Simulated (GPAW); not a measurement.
# NbB2 (P6/mmm) in GPAW: settings compared, part 2 of 2

GPAW 26.7.0. The steps go on from the part before.

## 3. Relaxation of cell and atoms, BLYP+D4

Input file run.py:

```python
from ase.calculators.mixing import SumCalculator
from ase.filters import FrechetCellFilter
from ase.io import read, write
from ase.optimize import BFGS
from dftd4.ase import DFTD4
from gpaw import GPAW, PW, setup_paths

setup_paths.insert(0, '.')

atoms = read('NbB2.xyz')

calc = GPAW(mode=PW(800),
            xc='BLYP',
            kpts={'size': (10, 10, 8), 'gamma': True},
            occupations={'name': 'fermi-dirac', 'width': 0.05},
            nbands=21,
            convergence={'density': 1e-05, 'forces': 0.0001},
            eigensolver='davidson',
            maxiter=150,
            txt='gpaw.txt')
atoms.calc = SumCalculator([calc, DFTD4(method='blyp')])
opt = BFGS(FrechetCellFilter(atoms), trajectory='relax.traj', logfile='-')
done = opt.run(fmax=0.01, steps=60)
calc.write('gs.gpw')
write('result.traj', atoms)
print('Converged:', done)
print('Cell:', atoms.cell.cellpar().round(4))
print('Volume:', round(atoms.get_volume(), 4))
print(atoms.get_scaled_positions().round(5))
```

Input file NbB2.xyz:

```xyz
3
Lattice="3.0860000000 0.0000000000 0.0000000000 -1.5430000000 2.6725543961 0.0000000000 0.0000000000 0.0000000000 3.3060000000" Properties=species:S:1:pos:R:3 pbc="T T T"
Nb     0.0000000000      0.0000000000      0.0000000000
B      1.5430000002      0.8908514653      1.6530000000
B     -0.0000000002      1.7817029308      1.6530000000
```

Potentials or basis: PAW data sets generated in the run's folder for this functional, pw.

Started as:

```console
gpaw-setup -f BLYP B Nb
OMP_NUM_THREADS=1 python run.py
```

gpaw.txt:

```text
__  _  _
 | _ |_)|_||  |
 |__||  | ||/\| - 26.7.0

Input parameters:
  mode=PW(ecut=800.0),
  convergence={'density': 1e-05, 'forces': 0.0001},
  eigensolver=Davidson(niter=2),
  kpts=MonkhorstPack(size=(10, 10, 8), gamma=True),
  maxiter=150,
  nbands=21,
  occupations=Occupations(name='fermi-dirac', width=0.05),
  xc=XC(name='BLYP')

Diagonalizing LCAO Hamiltonian
Converting LCAO to pw mode

         B  B

       Nb

Atoms  # Å, Bohr magnetons
|   | symbol |         x |        y |        z |    initial magnetic moments |
|---|--------|-----------|----------|----------|-----------------------------|
| 0 |     Nb |  0.000000 | 0.000000 | 0.000000 | ( 0.0000,  0.0000,  0.0000) |
| 1 |      B |  1.543000 | 0.890851 | 1.653000 | ( 0.0000,  0.0000,  0.0000) |
| 2 |      B | -0.000000 | 1.781703 | 1.653000 | ( 0.0000,  0.0000,  0.0000) |

Unit cell  # Å
| periodic |         x |        y |        z |  lengths |     angles |
|----------|-----------|----------|----------|----------|------------|
|      yes |  3.086000 | 0.000000 | 0.000000 | 3.086000 |  90.000000 |
|      yes | -1.543000 | 2.672554 | 0.000000 | 3.086000 |  90.000000 |
|      yes |  0.000000 | 0.000000 | 3.306000 | 3.306000 | 120.000000 |

Number of symmetries: 24
Symmetry operations  # r_c * U_cc + t_c -> r_c
|    | kind |            matrix            |
|----|------|------------------------------|
|  0 |  σ   |  1, 1, 0,  0,-1, 0,  0, 0, 1 |
|  1 |  C2  |  1, 1, 0,  0,-1, 0,  0, 0,-1 |
|  2 |  C6  |  1, 1, 0, -1, 0, 0,  0, 0, 1 |
|  3 |  S6  |  1, 1, 0, -1, 0, 0,  0, 0,-1 |
|  4 |  E   |  1, 0, 0,  0, 1, 0,  0, 0, 1 |
|  5 |  σ   |  1, 0, 0,  0, 1, 0,  0, 0,-1 |
|  6 |  σ   |  1, 0, 0, -1,-1, 0,  0, 0, 1 |
|  7 |  C2  |  1, 0, 0, -1,-1, 0,  0, 0,-1 |
[... 397 lines left out ...]
|iter:   5| |  -22.609857 | -3.33 | -1.95 |      |
|iter:   6| |  -22.609917c| -4.65 | -2.74 |      |
|iter:   7| |  -22.609944c| -5.37 | -3.19 |      |
|iter:   8| |  -22.609945c| -7.01 | -4.16 |      |
|iter:   9| |  -22.609945c| -7.91c| -4.51 |      |
|iter:  10| |  -22.609945c| -9.41c| -5.49c|      |
|iter:  11| |  -22.609945c|-10.38c| -5.94c|-8.26c|
[... 63 lines left out ...]
       Nb

Atoms  # Å, Bohr magnetons
|   | symbol |         x |         y |         z |    initial magnetic moments |
|---|--------|-----------|-----------|-----------|-----------------------------|
| 0 |     Nb | -0.000000 | -0.000000 | -0.000000 | ( 0.0000,  0.0000,  0.0000) |
| 1 |      B |  1.539293 |  0.888715 |  1.651115 | ( 0.0000,  0.0000,  0.0000) |
| 2 |      B |  0.000004 |  1.777424 |  1.651115 | ( 0.0000,  0.0000,  0.0000) |

Unit cell  # Å
| periodic |         x |         y |         z |  lengths |     angles |
|----------|-----------|-----------|-----------|----------|------------|
|      yes |  3.078582 |  0.000007 |  0.000000 | 3.078582 |  90.000000 |
|      yes | -1.539285 |  2.666133 | -0.000000 | 3.078582 |  90.000000 |
|      yes |  0.000000 | -0.000000 |  3.302231 | 3.302231 | 119.999757 |
[... 221 lines left out ...]
       Nb

Atoms  # Å, Bohr magnetons
|   | symbol |         x |         y |         z |    initial magnetic moments |
|---|--------|-----------|-----------|-----------|-----------------------------|
| 0 |     Nb | -0.000000 | -0.000000 | -0.000000 | ( 0.0000,  0.0000,  0.0000) |
| 1 |      B |  1.539249 |  0.888691 |  1.651253 | ( 0.0000,  0.0000,  0.0000) |
| 2 |      B |  0.000004 |  1.777374 |  1.651253 | ( 0.0000,  0.0000,  0.0000) |

Unit cell  # Å
| periodic |         x |         y |         z |  lengths |     angles |
|----------|-----------|-----------|-----------|----------|------------|
|      yes |  3.078494 |  0.000007 |  0.000000 | 3.078494 |  90.000000 |
|      yes | -1.539241 |  2.666058 | -0.000000 | 3.078494 |  90.000000 |
|      yes |  0.000000 | -0.000000 |  3.302506 | 3.302506 | 119.999736 |
[... 147 lines left out ...]
SCF iterations
|iter     | |      energy | eigst |  dens |force |
|---------|-|-------------|-------|-------|------|
|iter:   1| |  -22.599125 |       |       |      |
|iter:   2| |  -22.599125 | -7.44c| -4.38 |      |
|iter:   3| |  -22.599125c| -7.95c| -4.39 |      |
|iter:   4| |  -22.599124c| -8.66c| -4.73 |      |
|iter:   5| |  -22.599125c| -9.65c| -4.99 |      |
|iter:   6| |  -22.599124c|-10.50c| -5.51c|      |
|iter:   7| |  -22.599124c|-11.78c| -6.54c|-6.51c|

Converged in 7 steps
Energy contributions relative to reference atoms: (reference = -105261.578949)

Energy contributions:
  Kinetic:          22.894537
  Coulomb:         -23.575001
  Zero:             -0.095698
  External:          0.000000
  Xc:              -21.818077
  Entropy:          -0.009771
  Spinorbit:         0.000000
  ----------------------------
  Free energy:     -22.604010
  Extrapolated:    -22.599124
[... 48 lines left out ...]
       Nb

Atoms  # Å, Bohr magnetons
|   | symbol |        x |         y |         z |    initial magnetic moments |
|---|--------|----------|-----------|-----------|-----------------------------|
| 0 |     Nb | 0.000000 | -0.000000 | -0.000000 | ( 0.0000,  0.0000,  0.0000) |
| 1 |      B | 1.538682 |  0.888367 |  1.652978 | ( 0.0000,  0.0000,  0.0000) |
| 2 |      B | 0.000008 |  1.776721 |  1.652978 | ( 0.0000,  0.0000,  0.0000) |

Unit cell  # Å
| periodic |         x |         y |         z |  lengths |     angles |
|----------|-----------|-----------|-----------|----------|------------|
|      yes |  3.077356 |  0.000014 | -0.000000 | 3.077356 |  90.000000 |
|      yes | -1.538666 |  2.665075 | -0.000000 | 3.077356 |  90.000000 |
|      yes | -0.000000 | -0.000000 |  3.305955 | 3.305955 | 119.999493 |
[... 210 lines left out ...]
Forces  # eV/Ang
|        x |        y |       z |
|----------|----------|---------|
|  0.00000 |  0.00000 | 0.00000 |  # Nb   0
| -0.00000 |  0.00000 | 0.00000 |  # B    1
|  0.00000 | -0.00000 | 0.00000 |  # B    2

# Writing to gs.gpw (mode='')
```

What came out:

| Quantity | Value |
| --- | --- |
| Free energy | -24.8340 eV |
| Relaxed volume | 9.04 Å³/atom |
| Relaxed cell | a = 3.077 Å, b = 3.077 Å, c = 3.306 Å, α = 90.00°, β = 90.00°, γ = 120.00° |
| Space group after relaxing (to 0.05 Å) | P6/mmm (No. 191) |
| Energy gained by relaxing | 0.2 meV/atom |
| Ionic steps | 5 |
| Pressure after relaxing | 0.0 GPa |
| Band gap on the k mesh | none (metal or under the smearing width) |
| Dispersion energy per atom | -0.743 eV |

Step by step:
| step | energy change (eV) | largest force (eV/Å) | pressure (GPa) | volume (Å³) |
| --- | --- | --- | --- | --- |
| 1 | 0.0000 | 0.0000 | -1.69 | 27.27 |
| 2 | -0.0003 | 0.0000 | -1.29 | 27.23 |
| 3 | -0.0007 | 0.0000 | 0.06 | 27.10 |
| 4 | -0.0007 | 0.0000 | 0.05 | 27.11 |
| 5 | -0.0007 | 0.0000 | 0.00 | 27.11 |

Final structure:
```xyz
3
Lattice="3.0774 0.0000 0.0000 -1.5387 2.6651 0.0000 0.0000 0.0000 3.3060" Properties=species:S:1:pos:R:3 pbc="T T T"
Nb    0.0000    0.0000    0.0000
B     1.5387    0.8884    1.6530
B     0.0000    1.7767    1.6530
```

Levels at points of the mesh, in eV from the Fermi level:
```csv
k point,band 7,band 8,band 9,band 10,band 11,band 12
"(0.00, 0.00, 0.00)",-4.31,-4.15,-3.16,1.29,1.29,3.06
"(0.00, 0.00, 0.50)",-2.02,-2.02,-1.66,-1.66,-1.13,-1.13
"(0.50, 0.00, 0.00)",-5.24,-4.34,-4.26,0.36,1.76,2.60
"(0.50, 0.00, 0.50)",-6.25,-5.73,-3.25,2.13,2.96,3.85
"(0.50, 0.50, 0.00)",-5.24,-4.34,-4.26,0.36,1.76,2.60
"(0.50, 0.50, 0.50)",-6.25,-5.73,-3.25,2.13,2.96,3.85
```

Caveat: the real-space grid changes only in steps as the cell moves; pairwise dispersion overbinds metals, which lowers pressure and volume.
